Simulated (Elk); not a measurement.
# PbS (Cmcm) in Elk: equation of state, part 2 of 2

Elk 11.2.3 (patched build).

## 5. Equation of state, PBEsol, 26.66 Å³/atom

File elk.in:

```
tasks
  0

xctype
  22

rgkmax
  10.0

gmaxvr
  20.0

lmaxapw
  10

lmaxo
  10

nrmtscf
  1.5

nxlo
  2

lorbcnd
  .true.

nempty
  8

epspot
  1e-06

epsengy
  1e-05

maxscl
  120

stype
  3

swidth
  0.001837466

tforce
  .true.

sppath
  './'

avec
  3.93054094573 -11.32191020618 0.00000000000
  3.93054094573 11.32191020618 0.00000000000
  0.00000000000 0.00000000000 8.08674457598

atoms
  2
  'Pb.in'
  2
  0.1305633500 0.8694366500 0.2500000000   0.000 0.000 0.000
  0.8694366500 0.1305633500 0.7500000000   0.000 0.000 0.000
  'S.in'
  2
  0.3547970900 0.6452029100 0.2500000000   0.000 0.000 0.000
  0.6452029100 0.3547970900 0.7500000000   0.000 0.000 0.000

ngridk
  7 7 6
```

File Pb.in:

```
 'Pb'                                       : spsymb
 'lead'                                     : spname
  -82.0000                                  : spzn
   377702.4943                              : spmass
  0.220863E-06    2.6600    53.2955    700    : rminsp, rmt, rmaxsp, nrmt
  24                                        : nstsp
   1   0   1   2.00000  T                   : nsp, lsp, ksp, occsp, spcore
   2   0   1   2.00000  T
   2   1   1   2.00000  T
   2   1   2   4.00000  T
   3   0   1   2.00000  T
   3   1   1   2.00000  T
   3   1   2   4.00000  T
   3   2   2   4.00000  T
   3   2   3   6.00000  T
   4   0   1   2.00000  T
   4   1   1   2.00000  T
   4   1   2   4.00000  T
   4   2   2   4.00000  T
   4   2   3   6.00000  T
   4   3   3   6.00000  T
   4   3   4   8.00000  T
   5   0   1   2.00000  T
   5   1   1   2.00000  T
   5   1   2   4.00000  T
   5   2   2   4.00000  F
   5   2   3   6.00000  F
   6   0   1   2.00000  F
   6   1   1   1.00000  F
   6   1   2   1.00000  F
   1                                        : apword
    0.1500   0  F                           : apwe0, apwdm, apwve
   0                                        : nlx
   5                                        : nlorb
   0   2                                    : lorbl, lorbord
    0.1500   0  F                           : lorbe0, lorbdm, lorbve
    0.1500   1  F
   1   2                                    : lorbl, lorbord
    0.1500   0  F                           : lorbe0, lorbdm, lorbve
    0.1500   1  F
   2   2                                    : lorbl, lorbord
    0.1500   0  F                           : lorbe0, lorbdm, lorbve
    0.1500   1  F
   2   2                                    : lorbl, lorbord
    0.1500   0  F                           : lorbe0, lorbdm, lorbve
   -0.7322   0  T
   0   2                                    : lorbl, lorbord
    0.1500   0  F                           : lorbe0, lorbdm, lorbve
   -0.4439   0  T
```

File S.in:

```
 'S'                                        : spsymb
 'sulphur'                                  : spname
  -16.0000                                  : spzn
   58450.91931                              : spmass
  0.500000E-06    2.0900    35.5775    400    : rminsp, rmt, rmaxsp, nrmt
   7                                        : nstsp
   1   0   1   2.00000  T                   : nsp, lsp, ksp, occsp, spcore
   2   0   1   2.00000  T
   2   1   1   2.00000  T
   2   1   2   4.00000  T
   3   0   1   2.00000  F
   3   1   1   2.00000  F
   3   1   2   2.00000  F
   1                                        : apword
    0.1500   0  F                           : apwe0, apwdm, apwve
   0                                        : nlx
  4    : nlorb
   0   2                                    : lorbl, lorbord
    0.1500   0  F                           : lorbe0, lorbdm, lorbve
    0.1500   1  F
   1   2                                    : lorbl, lorbord
    0.1500   0  F                           : lorbe0, lorbdm, lorbve
    0.1500   1  F
   0   2                                    : lorbl, lorbord
    0.1500   0  F                           : lorbe0, lorbdm, lorbve
   -0.6346   0  T
   2   2
    0.3000   0  F
    0.3000   1  F
```

Potentials or basis: APW+lo converged.

Launch:

```
> OMP_NUM_THREADS=4 elk
```

INFO.OUT:

```text
┌─────────────────────────┐
│ Elk code version 11.2.3 │
└─────────────────────────┘

All units are atomic (Hartree, Bohr, etc.)

┌─────────────────────────────────────────────────┐
│ Ground-state run starting from atomic densities │
└─────────────────────────────────────────────────┘

Lattice vectors :
   3.930540946      -11.32191021       0.000000000
   3.930540946       11.32191021       0.000000000
   0.000000000       0.000000000       8.086744576

Reciprocal lattice vectors :
  0.7992774269     -0.2774790293       0.000000000
  0.7992774269      0.2774790293      -0.000000000
  -0.000000000       0.000000000      0.7769733850

Unit cell volume      :    719.7401873
Brillouin zone volume :   0.3446385485

Muffin-tin inner radius fraction :   0.1000000000E-01

Nuclei treated as point charges

Species : 1 (Pb)
 parameters loaded from : Pb.in
 name : lead
 nuclear charge    :   -82.00000000
 electronic charge :    82.00000000
 atomic mass :    377702.4943
 muffin-tin radius :    2.660000000
 number of radial points in muffin-tin :   1049
 inner part over the whole radius :   0.9973019989E-02
 number on inner part of muffin-tin    :    760
 approximate nuclear radius :   0.1047603524E-03
 number of mesh points to nuclear radius :    413
 atomic positions (lattice), magnetic fields (Cartesian) :
  1 :   0.13056335  0.36943665  0.25000000    0.00000000  0.00000000  0.00000000
  2 :  -0.13056335 -0.36943665 -0.25000000    0.00000000  0.00000000  0.00000000

Species : 2 (S)
 parameters loaded from : S.in
 name : sulphur
 nuclear charge    :   -16.00000000
 electronic charge :    16.00000000
 atomic mass :    58450.91931
 muffin-tin radius :    2.090000000
 number of radial points in muffin-tin :    597
 inner part over the whole radius :   0.9834520941E-02
 number on inner part of muffin-tin    :    421
 approximate nuclear radius :   0.6195814986E-04
 number of mesh points to nuclear radius :    200
 atomic positions (lattice), magnetic fields (Cartesian) :
  1 :   0.35479709  0.14520291  0.25000000    0.00000000  0.00000000  0.00000000
  2 :  -0.35479709 -0.14520291 -0.25000000    0.00000000  0.00000000  0.00000000

Total number of atoms per unit cell :    4
[... 171 lines left out ...]
 Coulomb                     :     -91346.684513302
 Coulomb potential           :     -74774.224751432
 nuclear-nuclear             :     -3061.4685199814
 electron-nuclear            :     -101835.57278882
 Madelung                    :     -53959.572137586
 xc potential                :     -1078.7780892508
 exchange                    :     -806.54259988951
 correlation                 :     -12.763475985004
 electron entropic           :    -0.13608682748066E-07
 total energy                :     -42643.326710583
[... 10 lines left out ...]
 core                        :    156.0000000
 valence                     :    40.00000000
 interstitial                :    7.923230528
 muffin-tins (core leakage)
  species : 1 (Pb)
   atom 1                    :    79.92168338     (  0.2278076940E-02)
   atom 2                    :    79.92168338     (  0.2278076940E-02)
  species : 2 (S)
   atom 1                    :    14.11670136     (  0.1450076236E-03)
   atom 2                    :    14.11670136     (  0.1450076236E-03)
 total in muffin-tins        :    188.0767695
 total calculated charge     :    195.9951496
 total charge                :    196.0000000
 error                       :   0.4850442045E-02

RMS change in Kohn-Sham potential (target) :   0.4459010065E-08 (  0.1000000000E-05)
Absolute change in total energy (target)   :   0.4875008017E-05 (  0.1000000000E-04)

Convergence targets achieved

┌──────────────────┐
│ Loop number : 19 │
└──────────────────┘

Energies :
 Fermi                       :     0.19973804942496
 sum of occupied eigenvalues :     -26330.338961983
 electron kinetic            :      49522.663878810
 core electron kinetic       :      49236.107666321
 Coulomb                     :     -91346.684513391
 Coulomb potential           :     -74774.224751503
 nuclear-nuclear             :     -3061.4685199814
 electron-nuclear            :     -101835.57278892
 Madelung                    :     -53959.572137639
 xc potential                :     -1078.7780892898
 exchange                    :     -806.54259988997
 correlation                 :     -12.763475984966
 electron entropic           :    -0.13608684116832E-07
 total energy                :     -42643.326710470
[... 10 lines left out ...]
 core                        :    156.0000000
 valence                     :    40.00000000
 interstitial                :    7.923230530
 muffin-tins (core leakage)
  species : 1 (Pb)
   atom 1                    :    79.92168338     (  0.2278076942E-02)
   atom 2                    :    79.92168338     (  0.2278076942E-02)
  species : 2 (S)
   atom 1                    :    14.11670136     (  0.1450076210E-03)
   atom 2                    :    14.11670136     (  0.1450076210E-03)
 total in muffin-tins        :    188.0767695
 total calculated charge     :    195.9951496
 total charge                :    196.0000000
 error                       :   0.4850442044E-02

┌──────────────────────────────┐
│ Self-consistent loop stopped │
└──────────────────────────────┘

Warning : core states of species 1 leak from the muffin-tin :   0.2278076942E-02

Warning : core states of species 2 leak from the muffin-tin :   0.1450076210E-03

Wrote STATE.OUT

Warning : forces can be off the total's slope at a low rgkmax or by a GGA

Forces :
 species :    1 (Pb)
  atom :    1
   Hellmann-Feynman          :    -0.00000000    0.02497270    0.00000000
   IBS                       :     0.00000000   -0.02517365    0.00000000
   total force               :     0.00000000   -0.00020095    0.00000000
   total magnitude           :     0.00020095
  atom :    2
   Hellmann-Feynman          :     0.00000000   -0.02497270    0.00000000
   IBS                       :    -0.00000000    0.02517365    0.00000000
   total force               :    -0.00000000    0.00020095    0.00000000
   total magnitude           :     0.00020095
 species :    2 (S)
  atom :    1
   Hellmann-Feynman          :     0.00000000   -0.19634758   -0.00000000
   IBS                       :    -0.00000000    0.19587211    0.00000000
   total force               :     0.00000000   -0.00047546    0.00000000
   total magnitude           :     0.00047546
  atom :    2
   Hellmann-Feynman          :    -0.00000000    0.19634758   -0.00000000
   IBS                       :     0.00000000   -0.19587211    0.00000000
   total force               :    -0.00000000    0.00047546    0.00000000
   total magnitude           :     0.00047546
```

stdout:

```text
┌─────────────────────────────────┐
│ Elk code version 11.2.3 started │
└─────────────────────────────────┘

Info(readinput): the functional depends on the density's gradient
 twice the muffin-tin radial points are taken where nrmtscf is not given

┌──────────────────┐
│ Current task : 0 │
└──────────────────┘

Info(findsymcrys): atomic basis shift (lattice) :
   0.000000000      0.5000000000       0.000000000
See GEOMETRY.OUT for new atomic positions

┌──────────────────┐
│ Elk code stopped │
└──────────────────┘
```

EQATOMS.OUT:

```text
Species :    1 (Pb)
 atom    1 is equivalent to atom(s)
   1   2
 atom    2 is equivalent to atom(s)
   1   2

Species :    2 (S)
 atom    1 is equivalent to atom(s)
   1   2
 atom    2 is equivalent to atom(s)
   1   2
```

Wall time 2.6 min (4 threads of AMD EPYC 9R45 (Zen 5), shared host); peak memory 1 GiB.

Results:

- Free energy: -1160384.0339 eV
- Largest force: 0.024 eV/Å
- Band gap on the k mesh: 1.16 eV, indirect (least direct gap 1.34 eV)

Caveat: spin-orbit coupling is left out, which as a rule narrows the gap of such compounds by several tenths of an eV; an odd mesh through Γ misses points on the zone boundary, where band edges often lie; forces at this basis size can be off by some per cent; some core charge leaks from the spheres.

## 6. Equation of state, PBEsol, 27.20 Å³/atom (volume scaled by 1.02)

Edit elk.in of step 5 so:

```diff
@@ -52,5 +52,5 @@
 avec
-  3.93054094573 -11.32191020618 0.00000000000
-  3.93054094573 11.32191020618 0.00000000000
-  0.00000000000 0.00000000000 8.08674457598
+  3.95657177683 -11.39689192909 0.00000000000
+  3.95657177683 11.39689192909 0.00000000000
+  0.00000000000 0.00000000000 8.14030073659
```

Pb.in is that of step 5.

S.in is that of step 5.

Potentials or basis: APW+lo converged.

Launch:

```
> OMP_NUM_THREADS=4 elk
```

It took 2.7 min on 4 threads of AMD EPYC 9R45 (Zen 5), shared host; peak memory 1 GiB.

The run converged. Its results:

* Free energy: -1160384.0034 eV
* Largest force: 0.128 eV/Å
* Band gap on the k mesh: 1.20 eV, indirect (least direct gap 1.33 eV)

Caveat: spin-orbit coupling is left out, which as a rule narrows the gap of such compounds by several tenths of an eV; an odd mesh through Γ misses points on the zone boundary, where band edges often lie; forces at this basis size can be off by some per cent; some core charge leaks from the spheres.

## 7. Equation of state, PBEsol, 27.73 Å³/atom (volume scaled by 1.04)

Edit elk.in of step 6 so:

```diff
@@ -52,5 +52,5 @@
 avec
-  3.95657177683 -11.39689192909 0.00000000000
-  3.95657177683 11.39689192909 0.00000000000
-  0.00000000000 0.00000000000 8.14030073659
+  3.98226452119 -11.47089979469 0.00000000000
+  3.98226452119 11.47089979469 0.00000000000
+  0.00000000000 0.00000000000 8.19316131339
```

Pb.in is that of step 6.

S.in is that of step 6.

Launch:

```
> OMP_NUM_THREADS=4 elk
```

Wall time 2.8 min (4 threads of AMD EPYC 9R45 (Zen 5), shared host); peak memory 1 GiB.

It converged, with:

```yaml
Free_energy: -1160383.9609 eV
Largest_force: 0.238 eV/Å
Band_gap_on_the_k_mesh: 1.24 eV, indirect (least direct gap 1.33 eV)
```

Caveat: spin-orbit coupling is left out, which as a rule narrows the gap of such compounds by several tenths of an eV; an odd mesh through Γ misses points on the zone boundary, where band edges often lie; forces at this basis size can be off by some per cent; some core charge leaks from the spheres.

## 8. Equation of state, PBEsol, 28.26 Å³/atom (volume scaled by 1.06)

Edit elk.in of step 7 so:

```diff
@@ -52,5 +52,5 @@
 avec
-  3.98226452119 -11.47089979469 0.00000000000
-  3.98226452119 11.47089979469 0.00000000000
-  0.00000000000 0.00000000000 8.19316131339
+  4.00762994741 -11.54396482055 0.00000000000
+  4.00762994741 11.54396482055 0.00000000000
+  0.00000000000 0.00000000000 8.24534846135
```

Pb.in is that of step 7.

S.in is that of step 7.

Launch:

```
> OMP_NUM_THREADS=4 elk
```

It took 2.9 min on 4 threads of AMD EPYC 9R45 (Zen 5), shared host; peak memory 1.1 GiB.

The run converged. Its results:

```
Free energy            : -1160383.9079 eV
Largest force          : 0.340 eV/Å
Band gap on the k mesh : 1.25 eV, indirect (least direct gap 1.32 eV)
```

Caveat: spin-orbit coupling is left out, which as a rule narrows the gap of such compounds by several tenths of an eV; an odd mesh through Γ misses points on the zone boundary, where band edges often lie; forces at this basis size can be off by some per cent; some core charge leaks from the spheres.

## 9. Equation of state, PBEsol

Potentials or basis: APW+lo converged.

No new run: the results of the series are fitted here.

Results:

| Quantity | Value |
| --- | --- |
| Equilibrium volume | 25.78 Å³/atom |
| Bulk modulus at fixed shape and positions | 58 GPa |
| Pressure derivative of the bulk modulus | 4.4 |

Energy against volume, from the lowest point:
| volume (Å³/atom) | energy (meV/atom) |
| --- | --- |
| 25.064 | 3.55 |
| 25.597 | 0.00 |
| 26.130 | 0.60 |
| 26.664 | 4.91 |
| 27.197 | 12.55 |
| 27.730 | 23.16 |
| 28.263 | 36.43 |

Caveat: the cell was scaled at fixed shape and fractional positions, which overstates the stiffness of a crystal with free parameters, most of all of layers and chains. The run has no spin-orbit coupling, so splittings on Pb are missing.
